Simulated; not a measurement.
**LuPO4: field gradients at two levels of theory**

Cell: an entry of the Crystallography Open Database (COD) (listed for 1173 K), its atoms then relaxed with PBE in this cell.

Space group I4_1/amd:1 (No. 141); a = 6.8249, c = 5.9932 Å.

| site | Wyckoff | site symmetry | x | y | z |
| --- | --- | --- | --- | --- | --- |
| Lu | 4a | -4m2 | 0.0000 | 0.5000 | 0.2500 |
| P | 4b | -4m2 | 0.0000 | 0.0000 | 0.5000 |
| O | 16h | .m. | 0.0000 | 0.1769 | 0.3372 |

One atom of each set is listed; the run and its k-mesh use a cell of 12 atoms with edges of 5.68, 5.68, 5.68 Å.

First run. Computed with an electronic-structure code: DFT, PBE, plane waves and PAW, scalar-relativistic, 420 eV cutoff, Γ-centred 5×5×5 k-points, Fermi–Dirac smearing 0.02 eV.

```json
{"site": "Lu", "V_zz (10²¹ V/m²)": "-3.82", "η": "0.00"}
{"site": "P", "V_zz (10²¹ V/m²)": "-0.64", "η": "0.00"}
{"site": "O", "V_zz (10²¹ V/m²)": "9.35", "η": "0.21"}
```

Second run. The same atoms and settings, except that the functional is r2SCAN and the cutoff is 500 eV.

Question: Given the first result, estimate the second.

Answer: 

```csv
site,V_zz,η,change of V_zz
Lu,-3.21,0.00,+0.61
P,-0.83,0.00,-0.19
O,9.52,0.18,+0.17
```

The largest change of V_zz is on Lu, from -3.82 to -3.21. In per cent, |V_zz| changes by -16 on Lu, +30 on P, +2 on O (all sites that start above 0.5).

Without spin–orbit coupling the gradients at and beside Lu can be off by some per cent, at some sites by more.
For the second run: At this cell the principal stresses reach 5 GPa in size with r2SCAN, which can matter for small gradients. The largest force is 0.5 eV/Å, so the atoms aren't at the calculated equilibrium and relaxing them would move these values.

Of two timed runs behind this (inputs of 12 atoms), the shorter needed 36 s of wall time and the longer 51 s, on one thread of Arm Neoverse V1. Launch command: `dft run input.yaml --threads 1 --pin off --max-ram 2560MiB --backend cpu --events-out ev --progress --plain --runs-dir out`. The hosts were shared with other jobs. The program was a development build.
